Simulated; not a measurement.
What does this script print? It uses the Python package of the program (0.2.0).

`phonons_in2pt.py`:
```python
from pathlib import Path
import logging
import sys
import warnings

import dft as az
import numpy as np

logging.basicConfig(stream=sys.stdout, format="%(levelname)s:%(name)s:%(message)s")
log = logging.getLogger("run")
log.setLevel(logging.INFO)


def main() -> None:
    warnings.simplefilter("ignore", az.DeckWarning)

    vectors = np.array([
        [0.0, 3.182, 3.182],
        [3.182, 0.0, 3.182],
        [3.182, 3.182, 0.0],
    ])
    system = (
        az.Lattice.of(vectors)
        .atom("In", (0.25, 0.25, 0.25))
        .atom("In", (0.75, 0.75, 0.75))
        .atom("Pt", (0.0, 0.0, 0.0))
    )

    base = system.calculation()
    base = base.functional("pbesol").occupations("Methfessel-Paxton", width=0.05)
    base = base.kpoints(8, 8, 8).phonons("fd", supercell=1)
    result = base.run(threads=1, backend="cpu", runs_dir="runs")
    folder = Path(result.output_folder) / "results"
    ph = result.phonons

    for mode, w in enumerate(ph.gamma_omega_inv_cm, start=1):
        log.info(f"Gamma mode {mode:2d}: {w:8.1f} 1/cm  {w / 33.35641:7.3f} THz")
    log.info(f"{ph.n_members} displaced supercells, sum-rule residual {ph.asr_residual_pre_ev_ang2:.1e} eV/A^2")
    optical = np.sort(ph.gamma_omega_inv_cm)
    print("imaginary modes at Gamma:", int((optical < -10).sum()), "- highest mode", round(float(optical[-1]), 1), "1/cm")


if __name__ == "__main__":
    main()
```

Running `python phonons_in2pt.py` prints:
```text
INFO:run:Gamma mode  1:      0.0 1/cm    0.000 THz
INFO:run:Gamma mode  2:      0.0 1/cm    0.000 THz
INFO:run:Gamma mode  3:      0.0 1/cm    0.000 THz
INFO:run:Gamma mode  4:    138.9 1/cm    4.163 THz
INFO:run:Gamma mode  5:    138.9 1/cm    4.163 THz
INFO:run:Gamma mode  6:    138.9 1/cm    4.163 THz
INFO:run:Gamma mode  7:    140.7 1/cm    4.219 THz
INFO:run:Gamma mode  8:    140.7 1/cm    4.219 THz
INFO:run:Gamma mode  9:    140.7 1/cm    4.219 THz
INFO:run:2 displaced supercells, sum-rule residual 5.0e-04 eV/A^2
imaginary modes at Gamma: 0 - highest mode 140.7 1/cm
```

What to keep in mind:
- The cell isn't relaxed first, so the values belong to this volume.
- The mesh is modest for a metal, so energies can be off by several to tens of meV an atom and pressures by half a GPa or more; differences at equal mesh fare better.
- Spin-orbit coupling, which matters for elements this heavy, is left out.
- The structure is a deposited one; some such entries were measured under pressure or heat, so a shift against it needn't be the functional's error alone.
- The structure is taken as given and the supercell is small; imaginary modes can come from an unrelaxed or unstable start. Phonons of metals also depend on mesh and smearing.
- It ran for 31 s on 1 thread of Arm Neoverse V1 (shared host), peak memory 0.55 GiB.
